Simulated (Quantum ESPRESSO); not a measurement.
Runs of Quantum ESPRESSO 7.5 on SnS. The structure is cubic, space group Fm-3m (No. 225). The conventional cell has a = 5.800 Å, b = 5.800 Å, c = 5.800 Å, α = 90.00°, β = 90.00°, γ = 90.00°. Sn (site symmetry m-3m) has 6 S at 2.90 Å as nearest neighbours. S (site symmetry m-3m) has 6 Sn at 2.90 Å as nearest neighbours. Measurements of this composition are mostly on another form, of space group No. 62.

```csv
level,potentials or basis,cell,k mesh,form of the LDA,mesh quality,gap on the mesh (eV)
PBEsol,PseudoDojo 0.4.1 SR PBEsol standard,volume scaled by 1.04,4 × 4 × 4,-,coarse,0.53
PBEsol,PseudoDojo 0.4.1 SR PBEsol standard,volume scaled by 1.08,4 × 4 × 4,-,coarse,0.36
PBEsol,PseudoDojo 0.4.1 SR PBEsol standard,as given,4 × 4 × 4,-,coarse,(a)
LDA,PseudoDojo 0.4.1 SR LDA standard,as given,6 × 6 × 6,PW92,not flagged,0.67
PBEsol,PseudoDojo 0.4.1 SR PBEsol standard,volume scaled by 0.96,4 × 4 × 4,-,coarse,0.92
PBEsol,PseudoDojo 0.4.1 SR PBEsol standard,volume scaled by 0.88,4 × 4 × 4,-,coarse,1.42
PBEsol,PseudoDojo 0.4.1 SR PBEsol standard,volume scaled by 0.92,4 × 4 × 4,-,coarse,(b)
```

Alike in all rows: task single point; no spin polarisation; cutoff (eV) 980; smearing fixed.

Problem. Estimate the missing entries.

Solution. (a) 0.71; (b) 1.16.

Caveats: some runs use coarse meshes; spin-orbit coupling is left out, which moves the levels of the heavy elements.

A k mesh can miss the band edges, and the runs leave out spin-orbit coupling on Sn.

Wall-clock times with 2 atoms in the input: PBEsol single point (6 runs), 72 s to 2.3 min each; LDA single point, 2.2 min. They ran on one thread of various AMD EPYC and Arm Neoverse processors. This isn't a like-for-like benchmark. The hosts were shared with other jobs.
